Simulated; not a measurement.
# In2Au (Fm-3m): further runs

One crystal, In2Au, is run at these levels: PBE; tasks: single point, equation of state.

All numbers are computed with an electronic-structure code; they aren't measurements. Logs are shortened: lines on timing, memory, paths and dates and some standing lists are left out, and cuts for length are marked.

## 1. The crystal as given

The structure is cubic, space group Fm-3m (No. 225). Conventional cell: a = 6.502 Å, b = 6.502 Å, c = 6.502 Å, α = 90.00°, β = 90.00°, γ = 90.00°. Au (site symmetry m-3m) is surrounded by 8 In at 2.82 Å. Around In (site symmetry -43m) lie 4 Au at 2.82 Å.

## 2. Single point, PBE, 21.53 Å³/atom (volume scaled by 0.94)

Input file input.yaml:

```yaml
crystal:
  lattice:
    - [0.0, 3.1846344394, 3.1846344394]
    - [3.1846344394, 0.0, 3.1846344394]
    - [3.1846344394, 3.1846344394, 0.0]
  atoms:
    - { symbol: Au, position: [0.0, 0.0, 0.0] }
    - { symbol: In, position: [0.75, 0.75, 0.75] }
    - { symbol: In, position: [0.25, 0.25, 0.25] }
hamiltonian:
  xc: pbe
  pseudopotentials: { kind: paw }
kpoints:
  mp_grid: { grid: [7, 7, 7] }
scf:
  occupations: { method: fermi_dirac, width: 0.05 }
output:
  forces: true
  stress: true
  eigenvalues: true
  write_density: true
  write_potential: true
  elf: true
  volumetric_format: npy
```

Potentials or basis: built-in PAW.

On the command line:

```sh
> dft run input.yaml --threads 2 --pin off --max-ram 5632MiB --backend cpu --events-out ev --progress --plain --runs-dir out
```

The program printed:

```text
Warning: RAYON_NUM_THREADS=2 ignored (pool sized by the plan → 2); use --threads N
Engine: dft, x86_64-unknown-linux-gnu
Pseudopotentials: kind: paw
Pseudopotential: Au, paw, valence charge 19, recommended cutoff 420 eV (normal), Au.paw
Pseudopotential: In, paw, valence charge 13, recommended cutoff 420 eV (normal), In.paw
Functional definition: PBE
  parameter kappa = 0.804
  parameter beta = 0.06672455060314922
  exchange = pbe_x(kappa = kappa, mu = beta*pi^2/3)
  correlation = pbe_c(beta = beta)
Crystal: 3 atoms, lattice volume = 64.596 Å³
Basis set: ecut = 420 eV, 1243 PW (Γ), exchange–correlation on 64×64×64 points (8 copies of the dense FFT grid, shifted against one another)
Bands: 27, of which v1, the nominal top of the filled ones, is band 23 counted from 1 (22 counted from 0)
Symmetry: 48 space group operations
Space group: Fm-3m (ITA 225), of the structure as read, at distance tolerance 4.0e-5 Å
k-points: 20 of 343
Non-local potential: Au, projectors of the file, l = 0: 3, l = 1: 2, l = 2: 2, l = 3: 1
Non-local potential: In, projectors of the file, l = 0: 2, l = 1: 2, l = 2: 2, l = 3: 2
PAW form: soft (Blöchl's): semilocal exchange-correlation on the pseudo side does not see the compensation charge
PAW one-centre angular grid: Au, 590 points (default); XC on 64 Gauss nodes
PAW one-centre angular grid: In, 590 points (default); XC on 64 Gauss nodes
Initial density: superposition of atomic densities (neutral atoms: chi_scale 0, normalization atom), corrected by the library's trained network
Initial wavefunctions: pseudopotential atomic-orbital guess
Functional: x = pbe(κ = 0.804, μ = 0.2195149727645171), c = pbe(β = 0.06672455060314922)
SCF iter   1: F=—  HF=-24345.417215 eV  |F-HF|=—  |Δ(HF+E_count)|=         —  Δρ=1.46e-3  dr2=2.16e-3  ethr=1.77e-3  ⟨swp⟩=6.1  Hψ=2208  notcnv=0
preconditioner: auto → Kerker (q_TF=auto, 2.569 Å⁻¹)  [metal: Δε(μ)=0.094 eV  Ē_g=14.316 eV  σ=0.050 eV  W_gap=0.44  n_scr=14 (ndim 8)  ℏωp=28.1 eV  f_vac=0.038  D(μ)=0.94/eV (n_scr^D=0)]
SCF iter   2: F=—  HF=-24345.417846 eV  |F-HF|=—  |Δ(HF+E_count)|=   6.31e-4  Δρ=8.47e-4  dr2=7.54e-4  ethr=4.80e-6  ⟨swp⟩=2.2  Hψ=1060  notcnv=0  defer=1
SCF iter   3: F=—  HF=-24345.418031 eV  |F-HF|=—  |Δ(HF+E_count)|=   1.84e-4  Δρ=3.52e-4  dr2=1.85e-4  ethr=1.68e-6  ⟨swp⟩=2.2  Hψ=700  notcnv=0  defer=1
SCF iter   4: F=—  HF=-24345.418110 eV  |F-HF|=—  |Δ(HF+E_count)|=   7.95e-5  Δρ=1.27e-4  dr2=1.92e-5  ethr=4.10e-7  ⟨swp⟩=2.0  Hψ=684  notcnv=0  defer=1
SCF iter   5: F=—  HF=-24345.418121 eV  |F-HF|=—  |Δ(HF+E_count)|=   1.15e-5  Δρ=4.07e-5  dr2=1.74e-6  ethr=4.28e-8  ⟨swp⟩=2.0  Hψ=688  notcnv=0  defer=1
SCF iter   6: F=—  HF=-24345.418123 eV  |F-HF|=—  |Δ(HF+E_count)|=   1.08e-6  Δρ=1.87e-5  dr2=2.34e-7  ethr=3.88e-9  ⟨swp⟩=2.0  Hψ=897  notcnv=0  defer=1
SCF iter   7: F=-24345.418123 eV  HF=-24345.418123 eV  |F-HF|=8.91e-10  |Δ(HF+E_count)|=   2.57e-8  Δρ=4.06e-6  dr2=1.19e-8  ethr=2.22e-10  ⟨swp⟩=8.9  Hψ=3464  notcnv=0
SCF 1 converged in 7 iterations: F = -24345.418123 eV  dr2 = 1.19e-8
SCF converged after 7 iterations
Free energy (F): -24345.418123 eV
Harris-Foulkes:  -24345.418123 eV  (|F-HF|=8.91e-10)
Internal energy: -24345.409457 eV  (E = F + TS)
E sigma→0 (E₀):  -24345.413790 eV
Entropy (-TS):   -0.008666 eV (-2.889 meV/atom)
Fermi energy:    14.211952 eV
--- Per-component energies (eV) ---
  E_band       = -306.913579
  E_kinetic    = 1095.346328
  E_local      = -4505.388791  (includes V_loc(G=0)·N_el)
  E_nonlocal   = 805.018600
  E_hartree    = 1871.656138
  E_xc         = -662.113789
  E_vxc        = -478.686140  (∫ρ·V_xc dr)
  E_paw        = -18015.211379  (= ΣΔE_a)
  E_vpaw       = -966.515825  (= ΣTr[D̂ρ^β])
  E_aug_tail   = 0.001422  (compensation charges beyond the density's cutoff)
  E_ewald      = -4934.717985
  E_smearing   = -0.008666  (= −TS)
  E_closure    = 0.000000  (closes the sum)
  Σ components = -24345.418123   (vs F -24345.418123, Δ=0.00e0)
--- Forces (eV/Å), atoms counted from 1 ---
  atom   1  Au    -0.00000000     0.00000000    -0.00000000
  atom   2  In    -0.00000000     0.00000000     0.00000000
  atom   3  In     0.00000000     0.00000000    -0.00000000
  max |Σ_I F_I| component: 3.70e-17 eV/Å
--- Stress (GPa, compression-positive) ---
       12.034950       0.000000      -0.000000
        0.000000      12.034950       0.000000
        0.000000       0.000000      12.034950
  P = ⅓ Tr σ = 12.0350 GPa (120.350 kbar)
--- Band table (eV; the first three rows and the last of 20) ---
  k-point 0: bands = ["-92.5822", "-44.0078", "-44.0078", "-44.0078", "-0.9813", "-0.9813", "-0.7988", "-0.7988", "-0.7988", "-0.4702", "-0.4702", "-0.4702", "-0.2297", "-0.2297", "3.5910", "8.1136", "8.1136", "8.1136", "9.0651", "9.0651", "14.7993", "17.3905", "17.3905", "17.3905", "18.0145", "18.0145", "18.0145"]
  k-point 1: bands = ["-92.5822", "-44.0079", "-44.0078", "-44.0078", "-0.9452", "-0.9452", "-0.8005", "-0.7821", "-0.7821", "-0.4851", "-0.4851", "-0.4758", "-0.2700", "-0.2700", "3.8497", "7.9498", "8.1876", "8.1876", "9.0356", "9.0356", "13.9669", "15.7945", "16.5098", "16.5098", "18.3242", "18.5551", "18.5551"]
  k-point 2: bands = ["-92.5822", "-44.0080", "-44.0078", "-44.0078", "-0.8446", "-0.8446", "-0.7830", "-0.7352", "-0.7352", "-0.5280", "-0.5280", "-0.5130", "-0.3791", "-0.3791", "4.5859", "7.6215", "8.3339", "8.3339", "9.0037", "9.0037", "11.4876", "15.5843", "15.5843", "15.8943", "17.7942", "18.2786", "18.2786"]
  k-point 19: bands = ["-92.5822", "-44.0081", "-44.0080", "-44.0078", "-0.8068", "-0.8060", "-0.7938", "-0.7093", "-0.6211", "-0.6113", "-0.5750", "-0.5000", "-0.4646", "-0.4135", "7.0870", "7.3917", "8.2568", "8.5756", "8.8495", "9.1897", "9.9039", "10.3189", "12.2409", "16.8624", "18.9236", "19.4506", "20.6580"]
```

rho_z.tsv:

```text
# z_ang	rho[e/angstrom^3]
# format = dft-planar-average/11
# lattice	0.000000000	3.184634439	3.184634439
# lattice	3.184634439	0.000000000	3.184634439
# lattice	3.184634439	3.184634439	0.000000000
# sites	3
# site	79	0.000000000	0.000000000	0.000000000
# site	49	4.776951659	4.776951659	4.776951659
# site	49	1.592317220	1.592317220	1.592317220
0.000000	1.140562e0
0.140742	1.117540e0
0.281485	1.058202e0
0.422227	9.843955e-1
0.562969	9.187626e-1
0.703711	8.751626e-1
[... 24 lines left out ...]
4.222269	1.058202e0
4.363011	1.117540e0
```

v_z.tsv:

```text
# z_ang	v_es[eV]	v_tot[eV]
# format = dft-planar-average/11
# xc	pbe
# density_cutoff_ev	1680
# datasets	Au=:simpson_from_first_knot:soft	In=:simpson_from_first_knot:soft
# lattice	0.000000000	3.184634439	3.184634439
# lattice	3.184634439	0.000000000	3.184634439
# lattice	3.184634439	3.184634439	0.000000000
# sites	3
# site	79	0.000000000	0.000000000	0.000000000
# site	49	4.776951659	4.776951659	4.776951659
# site	49	1.592317220	1.592317220	1.592317220
0.000000	3.997128e0	-8.728437e0
0.140742	3.884163e0	-8.855746e0
0.281485	3.671333e0	-9.103198e0
0.422227	3.589207e0	-9.198322e0
0.562969	3.787494e0	-8.937110e0
0.703711	4.326026e0	-8.232849e0
[... 24 lines left out ...]
4.222269	3.671333e0	-9.103198e0
4.363011	3.884163e0	-8.855746e0
```

It took 1 s on 2 threads of Intel Xeon Platinum 8488C (Sapphire Rapids), shared host; peak memory 0.42 GiB.

What came out:

```
Free energy            : -24345.4181 eV
Pressure               : 12.0 GPa
Band gap on the k mesh : none (metal or under the smearing width)
```

## 3. Single point, PBE, 21.99 Å³/atom (volume scaled by 0.96)

input.yaml: that of step 2 with these lines changed.

```diff
@@ -2,5 +2,5 @@
   lattice:
-    - [0.0, 3.1846344394, 3.1846344394]
-    - [3.1846344394, 0.0, 3.1846344394]
-    - [3.1846344394, 3.1846344394, 0.0]
+    - [0.0, 3.2070621815, 3.2070621815]
+    - [3.2070621815, 0.0, 3.2070621815]
+    - [3.2070621815, 3.2070621815, 0.0]
   atoms:
```

Potentials or basis: built-in PAW.

On the command line:

```sh
> dft run input.yaml --threads 2 --pin off --max-ram 5632MiB --backend cpu --events-out ev --progress --plain --runs-dir out
```

Wall time 1 s (2 threads of Intel Xeon Platinum 8488C (Sapphire Rapids), shared host); peak memory 0.41 GiB.

Results (log left out):

```yaml
Free_energy: -24345.5114 eV
Pressure: 9.8 GPa
Band_gap_on_the_k_mesh: none (metal or under the smearing width)
```

## 4. Single point, PBE, 22.45 Å³/atom (volume scaled by 0.98)

input.yaml: that of step 3 with these lines changed.

```diff
@@ -2,5 +2,5 @@
   lattice:
-    - [0.0, 3.2070621815, 3.2070621815]
-    - [3.2070621815, 0.0, 3.2070621815]
-    - [3.2070621815, 3.2070621815, 0.0]
+    - [0.0, 3.2291805506, 3.2291805506]
+    - [3.2291805506, 0.0, 3.2291805506]
+    - [3.2291805506, 3.2291805506, 0.0]
   atoms:
@@ -20,5 +20 @@
   eigenvalues: true
-  write_density: true
-  write_potential: true
-  elf: true
-  volumetric_format: npy
```

On the command line:

```sh
> dft run input.yaml --threads 2 --pin off --max-ram 5632MiB --backend cpu --events-out ev --progress --plain --runs-dir out
```

Run time: 0.81 s. Hardware: 2 threads of Intel Xeon Platinum 8488C (Sapphire Rapids), shared host; peak memory 0.42 GiB.

The run converged. Its results:

* Free energy: -24345.5863 eV
* Pressure: 7.8 GPa
* Band gap on the k mesh: none (metal or under the smearing width)

## 5. Single point, PBE, 22.91 Å³/atom

input.yaml: that of step 4 with these lines changed.

```diff
@@ -2,5 +2,5 @@
   lattice:
-    - [0.0, 3.2291805506, 3.2291805506]
-    - [3.2291805506, 0.0, 3.2291805506]
-    - [3.2291805506, 3.2291805506, 0.0]
+    - [0.0, 3.251, 3.251]
+    - [3.251, 0.0, 3.251]
+    - [3.251, 3.251, 0.0]
   atoms:
@@ -20 +20,5 @@
   eigenvalues: true
+  write_density: true
+  write_potential: true
+  elf: true
+  volumetric_format: npy
```

On the command line:

```sh
> dft run input.yaml --threads 2 --pin off --max-ram 5632MiB --backend cpu --events-out ev --progress --plain --runs-dir out
```

Run time: 1.1 s. Hardware: 2 threads of Intel Xeon Platinum 8488C (Sapphire Rapids), shared host; peak memory 0.43 GiB.

It converged, with:

```yaml
Free_energy: -24345.6453 eV
Pressure: 6.0 GPa
Band_gap_on_the_k_mesh: none (metal or under the smearing width)
```

## 6. Single point, PBE, 23.36 Å³/atom (volume scaled by 1.02)

input.yaml: that of step 5 with these lines changed.

```diff
@@ -2,5 +2,5 @@
   lattice:
-    - [0.0, 3.251, 3.251]
-    - [3.251, 0.0, 3.251]
-    - [3.251, 3.251, 0.0]
+    - [0.0, 3.2725304288, 3.2725304288]
+    - [3.2725304288, 0.0, 3.2725304288]
+    - [3.2725304288, 3.2725304288, 0.0]
   atoms:
@@ -20,5 +20 @@
   eigenvalues: true
-  write_density: true
-  write_potential: true
-  elf: true
-  volumetric_format: npy
```

Potentials or basis: built-in PAW.

On the command line:

```sh
> dft run input.yaml --threads 2 --pin off --max-ram 5632MiB --backend cpu --events-out ev --progress --plain --runs-dir out
```

Wall time 0.85 s (2 threads of Intel Xeon Platinum 8488C (Sapphire Rapids), shared host); peak memory 0.42 GiB.

The run converged. Its results:

```yaml
Free_energy: -24345.6907 eV
Pressure: 4.6 GPa
Band_gap_on_the_k_mesh: none (metal or under the smearing width)
```

## 7. Single point, PBE, 23.82 Å³/atom (volume scaled by 1.04)

input.yaml: that of step 6 with these lines changed.

```diff
@@ -2,5 +2,5 @@
   lattice:
-    - [0.0, 3.2725304288, 3.2725304288]
-    - [3.2725304288, 0.0, 3.2725304288]
-    - [3.2725304288, 3.2725304288, 0.0]
+    - [0.0, 3.2937812218, 3.2937812218]
+    - [3.2937812218, 0.0, 3.2937812218]
+    - [3.2937812218, 3.2937812218, 0.0]
   atoms:
```

On the command line:

```sh
> dft run input.yaml --threads 2 --pin off --max-ram 5632MiB --backend cpu --events-out ev --progress --plain --runs-dir out
```

Run time: 0.85 s. Hardware: 2 threads of Intel Xeon Platinum 8488C (Sapphire Rapids), shared host; peak memory 0.42 GiB.

The run converged. Its results:

- Free energy: -24345.7244 eV
- Pressure: 3.3 GPa
- Band gap on the k mesh: none (metal or under the smearing width)

## 8. Single point, PBE, 24.28 Å³/atom (volume scaled by 1.06)

input.yaml: that of step 7 with these lines changed.

```diff
@@ -2,5 +2,5 @@
   lattice:
-    - [0.0, 3.2937812218, 3.2937812218]
-    - [3.2937812218, 0.0, 3.2937812218]
-    - [3.2937812218, 3.2937812218, 0.0]
+    - [0.0, 3.3147612857, 3.3147612857]
+    - [3.3147612857, 0.0, 3.3147612857]
+    - [3.3147612857, 3.3147612857, 0.0]
   atoms:
@@ -20 +20,5 @@
   eigenvalues: true
+  write_density: true
+  write_potential: true
+  elf: true
+  volumetric_format: npy
```

On the command line:

```sh
> dft run input.yaml --threads 2 --pin off --max-ram 5632MiB --backend cpu --events-out ev --progress --plain --runs-dir out
```

It took 1.1 s on 2 threads of Intel Xeon Platinum 8488C (Sapphire Rapids), shared host; peak memory 0.43 GiB.

Results (log left out):

```yaml
Free_energy: -24345.7472 eV
Pressure: 2.1 GPa
Band_gap_on_the_k_mesh: none (metal or under the smearing width)
```

## 9. Equation of state, PBE

Potentials or basis: built-in PAW.

This step only gathers the single runs of the series.

Results:

```
Equilibrium volume : 25.41 Å³/atom (rough: see the caveat)
Bulk modulus       : 40 GPa (rough)
```

Energy against volume, from the lowest point:
```tsv
volume (Å³/atom)	energy (meV/atom)
21.532	109.70
21.990	78.62
22.448	53.63
22.907	33.99
23.365	18.85
23.823	7.61
24.281	0.00
```

Caveat: the fit is doubtful: noisy points or a state that changes with volume; the minimum lies near or beyond the end of the volumes run. Spin-orbit coupling is left out, which matters for the levels of Au.
